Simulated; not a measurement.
TlBi2:

```
CELL_PARAMETERS angstrom
5.70866 0.00000 0.00000
-2.85433 4.94385 0.00000
0.00000 0.00000 3.39376
ATOMIC_POSITIONS crystal
Bi 0.33333 0.66667 0.50000
Bi 0.66667 0.33333 0.50000
Tl 0.00000 0.00000 0.00000
```

The cell is a database's computed one.

| Item | Value |
| --- | --- |
| Program | unnamed code |
| Task | relaxation of cell and atoms |
| Functional | LDA |
| Potentials or basis | built-in PAW |
| Cutoff | 420 eV (not typed: the program's choice for these potentials) |
| k mesh | 6 × 6 × 8 |
| Occupations | fermi-dirac, width 0.05 eV |
| Spin | no spin polarisation |

At the start: volume 31.93 Å³/atom.

**Question.** How do energy, volume and symmetry change on relaxing?

**Answer.** It ends after 5 steps and the volume is 29.64 Å³/atom (-7.2 %); space group P6/mmm (No. 191, to 0.05 Å).

The path:
| step | energy change (eV) | largest force (eV/Å) | volume (Å³) |
| --- | --- | --- | --- |
| 1 | 0.0000 | 0.0000 | 95.78 |
| 2 | -0.0737 | 0.0000 | 87.78 |
| 3 | -0.0762 | 0.0000 | 89.08 |
| 4 | -0.0764 | 0.0000 | 88.91 |
| 5 | -0.0751 | 0.0000 | 88.91 |

Final structure:
```
CELL_PARAMETERS angstrom
5.56827 0.00000 0.00000
-2.78413 4.82226 0.00000
0.00000 0.00000 3.31112
ATOMIC_POSITIONS crystal
Bi 0.33333 0.66667 0.50000
Bi 0.66667 0.33333 0.50000
Tl 0.00000 0.00000 0.00000
```

Caveat: the plane-wave basis is chosen anew once the cell has moved, so the energies of steps on either side of that aren't comparable; the PAW data sets come from PBE, with cores solved anew for the run's functional, which leaves a small shift of forces and pressure.

The LDA cell relaxation behind this (3 atoms in its input) took 7.8 s of wall time on 2 threads of Intel Xeon Platinum 8488C (Sapphire Rapids), with a peak memory of 0.48 GiB. Command: `dft run input.yaml --threads 2 --pin off --max-ram 5632MiB --backend cpu --events-out ev --progress --plain --runs-dir out`. The host was shared with other jobs. The program was a development build.
